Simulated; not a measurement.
The computed numbers are results of r²SCAN, scalar-relativistic (no spin polarisation) in a plane-wave PAW code at 500 eV, Γ-centred 8×8×8 mesh, 0.05 eV Gaussian smearing. The datasets are the program's generated set soft_2.

A compound XOF has these computed properties.

```
Space group                                           : R-3m (No. 166)
Conventional cell                                     : a = 4.049 Å, b = 4.049 Å, c = 20.222 Å, α = 90.00°, β = 90.00°, γ = 120.00°
Volume                                                : 15.95 Å³/atom
Band gap                                              : 4.67 eV (band path included; the mesh alone gives 4.75 eV)
Smallest direct gap                                   : 4.67 eV
Bader charges                                         : X 2.21; O -1.37; F -0.84 e
f electrons (orthogonalised atomic orbitals)          : X 0.27
Formation energy from the elements (0 K, uncorrected) : -4.16 eV/atom
Bulk modulus (Birch–Murnaghan)                        : 119 GPa
Pressure derivative B0′                               : 5.6
```

Sites: X on 6c, O on 6c, F on 6c.

**Question.** Which element is X?
A. Cs
B. Ce
C. La
D. Pr

**Answer.** C. X is La, so the compound is LaOF.

The chain of runs began from a cell as deposited in COD, expanded in volume.

Kohn–Sham gaps of semilocal functionals lie under measured ones, often by a third or more. These numbers lack spin–orbit coupling.

Wall-clock times with 6 atoms in the input, where recorded: r2SCAN single point, 79 s; r2SCAN fixed-volume relaxation (5 runs), 93 s to 2 min each. They ran on 4 threads of AMD EPYC 7571. Launch command: `dft run input.yaml --threads 4 --pin off --max-ram 8192MiB --backend cpu --events-out ev --progress --plain --runs-dir out`. This isn't a like-for-like benchmark. The hosts were shared, so the times are rough. The program was a development build.
